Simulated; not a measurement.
CaGe2Pd2:

```
CELL_PARAMETERS angstrom
-2.15458 2.15458 5.05605
2.15458 -2.15458 5.05605
2.15458 2.15458 -5.05605
ATOMIC_POSITIONS crystal
Pd 0.25000 0.75000 0.50000
Pd 0.75000 0.25000 0.50000
Ge 0.62379 0.62379 0.00000
Ge 0.37621 0.37621 0.00000
Ca 0.00000 0.00000 0.00000
```

The cell is a database's computed one.

* Program: an electronic-structure code
* Task: relaxation of cell and atoms
* Functional: revPBE
* Potentials or basis: built-in PAW
* Cutoff: 420 eV (not typed: the program's choice for these potentials)
* k mesh: 9 × 9 × 9
* Occupations: fermi-dirac, width 0.05 eV
* Spin: no spin polarisation

At the start: volume 18.78 Å³/atom.

Question: How do energy, volume and symmetry change on relaxing?

Answer: It ends after 5 steps and the volume is 19.73 Å³/atom (+5.1 %); space group I4/mmm (No. 139, to 0.05 Å).

The path:
| step | energy change (eV) | largest force (eV/Å) | volume (Å³) |
| --- | --- | --- | --- |
| 1 | 0.0000 | 0.1518 | 93.89 |
| 2 | -0.0616 | 0.0957 | 98.84 |
| 3 | -0.0625 | 0.0363 | 98.64 |
| 4 | -0.0627 | 0.0007 | 98.66 |
| 5 | -0.0638 | 0.0009 | 98.66 |

Final structure:
```cif
data_structure
_symmetry_space_group_name_H-M 'P 1'
_symmetry_Int_Tables_number 1
_cell_length_a 5.9831
_cell_length_b 5.9831
_cell_length_c 5.9831
_cell_angle_alpha 136.932
_cell_angle_beta 136.932
_cell_angle_gamma 62.543
_cell_volume 98.66
loop_
_atom_site_label
_atom_site_type_symbol
_atom_site_fract_x
_atom_site_fract_y
_atom_site_fract_z
_atom_site_occupancy
Pd1 Pd 0.25000 0.75000 0.50000 1
Pd2 Pd 0.75000 0.25000 0.50000 1
Ge1 Ge 0.62530 0.62530 0.00000 1
Ge2 Ge 0.37470 0.37470 0.00000 1
Ca1 Ca 0.00000 0.00000 0.00000 1
```

Caveat: the plane-wave basis is chosen anew once the cell has moved, so the energies of steps on either side of that aren't comparable; the PAW data sets come from PBE, with cores solved anew for the run's functional, which leaves a small shift of forces and pressure.

The revPBE cell relaxation behind this (5 atoms in its input) took 51 s of wall time on 2 threads of Arm Neoverse V1, with a peak memory of 0.57 GiB. Command: `dft run input.yaml --threads 2 --pin off --max-ram 5632MiB --backend cpu --events-out ev --progress --plain --runs-dir out`. The host was shared, and the program was a development build.
